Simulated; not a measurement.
# BaCd: strain energy, fitted

BaCd, Pm-3m, a = 4.264 Å. The structure is a Materials Project entry; whether it is the stable form wasn't checked. The program: PBE, PAW, 420 eV, Γ-centred 10×10×10 mesh on 2 atoms, Gaussian smearing 0.10 eV; no spin polarisation. Series: biaxial strain in the a-b plane, c and atoms relaxed; x is the strain in per cent. y is the free energy over the unstrained cell, V0 = 38.776 Å³/atom.

| x (%) | y (meV/atom) |
| --- | --- |
| -6.0 | ? |
| -4.0 | 14.62 |
| -2.0 | 3.65 |
| 0.0 | 0.00 |
| 2.0 | 3.62 |
| 4.0 | 14.42 |
| 6.0 | 31.85 |

**Question.** Fit y = c2 x² + c3 x³ to the other rows, turn c2 into a modulus, and predict the missing energy.

**Answer.** Least squares on the rows shown. y = 0.90401 x² − 0.0029653 x³. In eV per unit strain² c2 is 9.040; M is the biaxial modulus (E = M V0 ε²): 9.040 × 160.2 / (38.776) = 37 GPa. At x = -6.0 the fit asked for gives 33.18 meV/atom. The run gave 32.22 meV/atom, so the fit is 0.96 meV/atom too high, 3 % of the span of the series, against an rms of 0.07 meV/atom on the fitted rows. The row lies outside the fitted range. With a term in x⁴ added, a fit to the same known rows predicts 32.56 meV/atom, so most of the miss is curvature that the known rows already hold.

Wall time of the runs with 2 atoms in the input, where recorded: PBE single point, 5.2 s; PBE cell relaxation (6 runs), 41 to 53 s each. They ran on one thread (processor not recorded). Launch command: `dft run input.yaml --threads 1 --pin off --max-ram 1331MiB --backend cpu --events-out ev --progress --plain --runs-dir out`. Each time covers all that its run computed. The program was a development build.
